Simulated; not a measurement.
Theory: DFT PBE, scalar-relativistic, plane waves, PAW. Settings: cutoff 420 eV, Γ-centred meshes no coarser than 0.19 Å⁻¹ for metals and 0.3 Å⁻¹ for insulators (2π included), Gaussian smearing.

These are static lattice energies at zero pressure. The comparison covers the computed candidates alone. For metals, differences of a few meV/atom aren't resolved. No run is spin-polarised.

Which is lower for Li₃As, the Cu3Au (L1_2) or the ReO3 structure, and by how much?

The ReO3 structure, by 28 meV/atom. It takes 29.4 Å³/atom against 15.4.

Which is lower for Li₃As, the A15 or the BiF3 (D0_3) structure, and by how much?

The BiF3 (D0_3) structure, by 30 meV/atom. It takes 14.4 Å³/atom against 14.8.

Which is lower for Li₃As, the Na3As or the BiF3 (D0_3) structure, and by how much?

The Na3As structure, by 23 meV/atom. It takes 16.1 Å³/atom against 14.4.

Cost: 9 of the runs behind this (PBE cell relaxation) needed 3.1 to 37 s of wall time each (median 5.2 s), on 1 to 2 threads of Intel Xeon 6975P-C (Granite Rapids), where recorded. Some hosts were shared with other jobs. The program was a development build.
